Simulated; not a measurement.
A first try at a calculation of the elastic constants of PbSe, space group Pm-3m, using the program's Python interface.

Input file `pbse.cif`:
```cif
data_PbSe
_cell_length_a 3.784322
_cell_length_b 3.784322
_cell_length_c 3.784322
_cell_angle_alpha 90.00000
_cell_angle_beta 90.00000
_cell_angle_gamma 90.00000
_symmetry_space_group_name_H-M 'P 1'
_symmetry_Int_Tables_number 1
loop_
_symmetry_equiv_pos_as_xyz
'x, y, z'
loop_
_atom_site_label
_atom_site_type_symbol
_atom_site_fract_x
_atom_site_fract_y
_atom_site_fract_z
Pb1 Pb    0.000000    0.000000    0.000000
Se2 Se    0.500000    0.500000    0.500000
```

Script `pbse_elastic.py`:
```python
"""Elastic constants of PbSe."""

import dft as az
from ase.io import read
import numpy as np


def main() -> None:
    atoms = read("pbse.cif")
    cell = az.Crystal.from_ase(atoms)

    model = (
        cell.calculation()
        .functional("pbesol")
        .pseudopotentials("paw")
        .basis(470)
        .occupations("fixed")
        .kpoints(6, 6, 6)
    )
    res = model.elastic("relaxed_ion").run(threads=1, backend="cpu")
    elastic = res.elastic

    print(np.array2string(np.round(elastic.c_gpa, 1) + 0.0, suppress_small=True))
    print("Voigt stress of the unstrained cell (GPa, tension positive):", np.round(elastic.sigma0_gpa, 3) + 0.0)
    print("smallest eigenvalue of C:", round(elastic.stability.min_eigenvalue_gpa, 1), "GPa; tensor positive definite:", elastic.stability.min_eigenvalue_gpa > 0)
    # averaged moduli need a positive definite tensor
    if elastic.stability.min_eigenvalue_gpa > 0:
        m = elastic.moduli
        anisotropy = 5 * m.g_voigt_gpa / m.g_reuss_gpa + m.k_voigt_gpa / m.k_reuss_gpa - 6
        print(f"Voigt K {m.k_voigt_gpa:.1f} G {m.g_voigt_gpa:.1f}; Reuss K {m.k_reuss_gpa:.1f} G {m.g_reuss_gpa:.1f}; universal anisotropy index {anisotropy:.3f}")


if __name__ == "__main__":
    main()
```

```console
$ python pbse_elastic.py
RunWarning: iter 1: σ=0 fill of 15 bands saw a band overlap (occupied 9.5636 eV > unoccupied 8.7174 eV) — on an unconverged iterate often a transient of an unconverged empty band; one that stands at [...]
RunWarning: the bands overlap at the fill by count (15 filled at each k-point of a channel): the highest filled level, 9.568832 eV at k-index 10, stands 0.8590 eV over the lowest empty one, 8.709819 [...]
[[103.   20.3  20.3   0.    0.    0. ]
 [ 20.3 103.   20.3   0.    0.    0. ]
 [ 20.3  20.3 103.    0.    0.    0. ]
 [  0.    0.    0.    5.6   0.    0. ]
 [  0.    0.    0.    0.    5.6   0. ]
 [  0.    0.    0.    0.    0.    5.6]]
Voigt stress of the unstrained cell (GPa, tension positive): [2.461 2.461 2.461 0.    0.    0.   ]
smallest eigenvalue of C: 5.6 GPa; tensor positive definite: True
Voigt K 47.9 G 19.9; Reuss K 47.9 G 8.6; universal anisotropy index 6.622
```
(Warnings from the package without file and line, shortened, repeats left out.)

The script ran to its end, but the result can't be trusted. Why?

The fault: fixed occupations, though the bands overlap at this level of theory. Mended:

```diff
--- before
+++ after
@@ -16,3 +16,3 @@
         .basis(470)
-        .occupations("fixed")
+        .occupations("fermi_dirac", width=0.05)
         .kpoints(6, 6, 6)
```

After the fix:

`python pbse_elastic.py` gives:
```text
[[70.  25.9 25.9  0.   0.   0. ]
 [25.9 70.  25.9  0.   0.   0. ]
 [25.9 25.9 70.   0.   0.   0. ]
 [ 0.   0.   0.   7.8  0.   0. ]
 [ 0.   0.   0.   0.   7.8  0. ]
 [ 0.   0.   0.   0.   0.   7.8]]
Voigt stress of the unstrained cell (GPa, tension positive): [3.189 3.189 3.189 0.    0.    0.   ]
smallest eigenvalue of C: 7.8 GPa; tensor positive definite: True
Voigt K 40.6 G 13.5; Reuss K 40.6 G 10.5; universal anisotropy index 1.417
```

Caveats:
- The mesh is modest for a metal, so energies can be off by several to tens of meV an atom and pressures by half a GPa or more; differences at equal mesh fare better.
- A positive definite tensor excludes instabilities under uniform strain alone; phonons elsewhere in the zone can still be imaginary.
- The cell stands under -3.2 GPa at these settings.
- Spin-orbit coupling, which matters for elements this heavy, is left out.
- The structure comes from a database of computed cells and needn't be a stable or known phase.
- The constants belong to the cell that was strained; where it wasn't relaxed first it may be under stress.
- Hardware and time: 31 s on 1 thread of Arm Neoverse V2, with other jobs on the host, peak memory 0.48 GiB.

(A comment or docstring line of the script was reworded after the run, the code is as it ran.)
